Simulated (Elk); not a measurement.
PbS:

```xyz
4
Lattice="2.0800 -5.9913 0.0000 2.0800 5.9913 0.0000 0.0000 0.0000 4.2793" Properties=species:S:1:pos:R:3 pbc="T T T"
Pb    2.0800    4.4268    1.0698
Pb    2.0800   -4.4268    3.2095
S     2.0800    1.7399    1.0698
S     2.0800   -1.7399    3.2095
```

Measurements of this composition are mostly on another form, of space group No. 225.

Base run:

| Quantity | Value |
| --- | --- |
| Program | Elk 11.2.3 (patched build) |
| Functional | TB-mBJ |
| Potentials or basis | APW+lo |
| rgkmax | 8 |
| k mesh | 7 × 7 × 6 |
| Occupations | fermi-dirac, width 0.05 eV |
| Spin | no spin polarisation |

Its results: band gap on the k mesh 1.80 eV, indirect (least direct gap 2.09 eV).

The run is repeated on the same cell with these changes: functional from TB-mBJ to LDA. What comes out?

Band gap on the k mesh 1.11 eV, indirect (least direct gap 1.29 eV).

Caveats: spin-orbit coupling is left out, which as a rule narrows the gap of such compounds by several tenths of an eV; the mesh misses the band edges, which the band path finds closer together; some core charge leaks from the spheres; this is a model potential without an energy functional, so only levels have meaning (some runs).

Wall-clock times with 4 atoms in the input: LDA band structure, 27 s; TB-mBJ band structure, 3.3 min. They ran on 8 threads of AMD EPYC 9R45 (Zen 5). Launch command: `OMP_NUM_THREADS=8 elk`. Each time covers all that its run computed. The hosts were shared with other jobs.
